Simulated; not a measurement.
Crystal: ScPt.

```xyz
2
Lattice="3.2700 0.0000 0.0000 0.0000 3.2700 0.0000 0.0000 0.0000 3.2700" Properties=species:S:1:pos:R:3 pbc="T T T"
Pt    0.0000    0.0000    0.0000
Sc    1.6350    1.6350    1.6350
```

```yaml
Program: an electronic-structure code
Task: single point
Functional: PBE
Potentials_or_basis: built-in PAW
Cutoff: "420 eV (not typed: the program's choice for these potentials)"
k_mesh: 8 × 8 × 8
Occupations: fermi-dirac, width 0.05 eV
Spin: no spin polarisation
```

On this cell: pressure 4.3 GPa; largest force zero by symmetry; band gap on the k mesh none (metal or under the smearing width).

The same run follows on a disturbed copy (atoms moved at random, drawn with an rms of 0.05 Å):

```
CELL_PARAMETERS angstrom
3.27000 0.00000 0.00000
0.00000 3.27000 0.00000
0.00000 0.00000 3.27000
ATOMIC_POSITIONS crystal
Pt 0.99747 0.00068 0.00738
Sc 0.48964 0.48559 0.51863
```

Task: What changes?

Result: The energy (extrapolated to zero smearing) moves by +4.3 meV/atom; pressure 4.5 GPa; largest force 0.263 eV/Å; band gap on the k mesh none (metal or under the smearing width).

Forces in eV/Å, atoms in the order of the input:
```
Pt  -0.101 -0.194  0.145
Sc   0.101  0.194 -0.145
```

Stress tensor (GPa, compression positive):
```
 4.54  0.07 -0.05
 0.07  4.51 -0.10
-0.05 -0.10  4.53
```

Of two timed runs behind this (PBE single point; inputs of 2 atoms), the shorter took 0.98 s of wall time and the longer 6.3 s, on 2 threads of Intel Xeon at 2.7 GHz. Launch command: `dft run input.yaml --threads 2 --pin off --max-ram 5120MiB --backend cpu --events-out ev --progress --plain --runs-dir out`. The hosts were shared, so the times are rough. The program was a development build.
